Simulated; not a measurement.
## Defect calculation, host AlGaN₂

Computed with DFT PBE, scalar-relativistic, plane waves, PAW. Settings: 420 eV cutoff, 2×2×2 k-mesh, shifted by half a step, Gaussian smearing of 0.01 eV, collinear spin.

Host crystal, relaxed:

```
Al Ga N
1.0
     3.16827    0.00000    0.00000
     0.00000    3.16827    0.00000
     0.00000    0.00000    4.46314
Al Ga N
1 1 2
Direct
  0.50000 0.50000 0.50000
  0.00000 0.00000 0.00000
  0.50000 0.00000 0.73827
  0.00000 0.50000 0.26173
```

Supercell of 32 atoms, rows in host cell vectors: 0 -2 1; 0 2 1; -2 0 -1. Atoms relax at the host's cell from a start displaced at random by 0.05 Å near the defect, so other minima may exist. The cell is small, so energies carry finite-size errors of tenths of an eV. The host's Kohn–Sham gap is 2.65 eV. Atoms are taken from and returned to the elements' standard states. Charged cells are corrected for image charges with the computed static dielectric tensor (mean 9.6) and aligned with the host's potential at far atoms (alignment terms reach 0.03 eV; the program doubts the alignment in some charges, where it is up to 0.03 eV). No band-filling term is added, and the Fermi level counts from the host's valence band top.

The defect is a foreign atom on a Ga site at (0.000, 0.000, 0.000) of the host cell.

| charge | E_f at the valence band top (eV) | over the neutral state (eV) | moment (μB) | largest move (Å) | atoms near the site |
| --- | --- | --- | --- | --- | --- |
| +1 | 4.00 | -0.04 | 3.00 | 0.03 | 4 N at 1.97 Å |
| 0 | 4.04 | 0.00 | 2.00 | 0.06 | 4 N at 2.00 Å |
| -1 | 5.15 | 1.11 | 1.00 | 0.08 | 4 N at 2.04 Å |

Among the charges computed the stable one is +1 at the valence band top, changing to 0 at 0.04 eV, changing to -1 at 1.11 eV. In charge -1 the cell has partly filled bands: a level of the defect may be part filled, the carrier may sit in the host's bands, or levels may cross between the k points, so transitions that involve it are doubtful.

(1) Which element is it? Judge by the nearest distance in charge 0 and covalent radii.
A. B
B. Ta
C. Cu
D. H
E. Sr

Results:

(1) C. The nearest neighbour is N at 2.00 Å, and the summed covalent radii with N are 1.55 Å for B, 2.03 Å for Cu, 1.02 Å for H, 2.66 Å for Sr, 2.41 Å for Ta, so Cu fits best. Bonds can miss such sums by a tenth of an ångström or more.

Cost: 8 of the runs behind this needed 1.9 to 65 s of wall time each (median 20 s), on 1 to 4 threads of Arm Neoverse N1 or Intel Xeon 6975P-C (Granite Rapids), where recorded. Of these: PBE single point, 12 s on 4 threads; PBE relaxation (3 runs), 49 to 65 s each on 4 threads. Launch command of the longest: `dft run input.yaml --threads 4 --pin off --max-ram 10240MiB --backend cpu --events-out ev --progress --plain --runs-dir out`. This isn't a like-for-like benchmark. Some machines were shared, so the times are rough. The program was a development build.
